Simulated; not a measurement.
The polar optical mode of RbCl at 12 GPa, worked through

Level of theory: DFT LDA, scalar-relativistic, plane waves, PAW. Cutoff 420 eV, 6×6×6 k-points (Γ-centred), fixed occupations. No spin polarisation. Phonons by linear response, acoustic sum rule imposed.

The cell, relaxed at 12 GPa:
```cif
data_structure
_symmetry_space_group_name_H-M 'P 1'
_symmetry_Int_Tables_number 1
_cell_length_a 3.4910
_cell_length_b 3.4910
_cell_length_c 3.4910
_cell_angle_alpha 90.000
_cell_angle_beta 90.000
_cell_angle_gamma 90.000
_cell_volume 42.54
loop_
_atom_site_label
_atom_site_type_symbol
_atom_site_fract_x
_atom_site_fract_y
_atom_site_fract_z
_atom_site_occupancy
Rb1 Rb 0.00000 0.00000 0.00000 1
Cl1 Cl 0.50000 0.50000 0.50000 1
```

Other phases may be more stable at this pressure.

Linear response gives ν_TO = 208.9 cm⁻¹, Born charges ±1.246 e (positive on Rb) and ε∞ = 3.371. The primitive cell holds 42.544 Å³, and the masses are 85.468 and 35.450 amu.

Task: Find ν_LO and the static dielectric constant.

Result: The long-wave field adds a restoring force: ω_LO² − ω_TO² = Z*²e²/(ε_vac ε∞ μV). In these units ν_LO² − ν_TO² = 4.92064×10⁷ Z*²/(μ V ε∞) cm⁻², with μ = m₁m₂/(m₁ + m₂) = 25.057 amu: 21274 cm⁻². So ν_LO = √(208.9² + 21274) = 254.7 cm⁻¹, and the run gives 254.8. Lyddane–Sachs–Teller then gives ε0 = ε∞ (ν_LO/ν_TO)² = 5.01, against 5.01 in the run (it forms both from the same three quantities, so the match checks the arithmetic only). Between ν_TO and ν_LO the dielectric function is negative and an undamped crystal reflects fully: a reststrahlen band from 39.3 to 47.9 μm.

Task: What do the Clausius–Mossotti polarisability and the Szigeti charge come to?

Result: With the Lorentz local field, α = (3V/4π)(ε∞ − 1)/(ε∞ + 2) = 4.48 Å³ for the pair, and e_S = 3Z*/(ε∞ + 2) = 0.70 e. The Born charge includes the electrons' response to the dipole's own local field, and e_S takes that enhancement out. The Lorentz field assumes point-like polarisable ions, a fair picture at this small ε∞.

Task: How strongly does a slow electron couple to the LO mode?

Result: For one isotropic parabolic band, Fröhlich's constant is α_F = (1/ε∞ − 1/ε0) √(m* Ry/ħω_LO), with Ry = 13.606 eV, ħω_LO = 31.6 meV and m* in free-electron masses: α_F = 0.0972 × 20.75 × √m* = 2.02 √m*. The band mass isn't part of this run; for m* = 0.1, 0.3 and 1 it gives 0.64, 1.11, 2.02. In weak coupling the polaron lies α_F ħω_LO below the band edge (35 meV at m* = 0.3) with a mass m*(1 + α_F/6); past α_F of about 5 or 6 that expansion fails. A semilocal functional's ε∞ tends to be too large, which taken alone lowers α_F.

This CsCl-type form isn't the usual stable structure of the compound at low pressure.

The LDA phonon run behind this took 11 s of wall time on one thread (processor not recorded). The program was a development build.
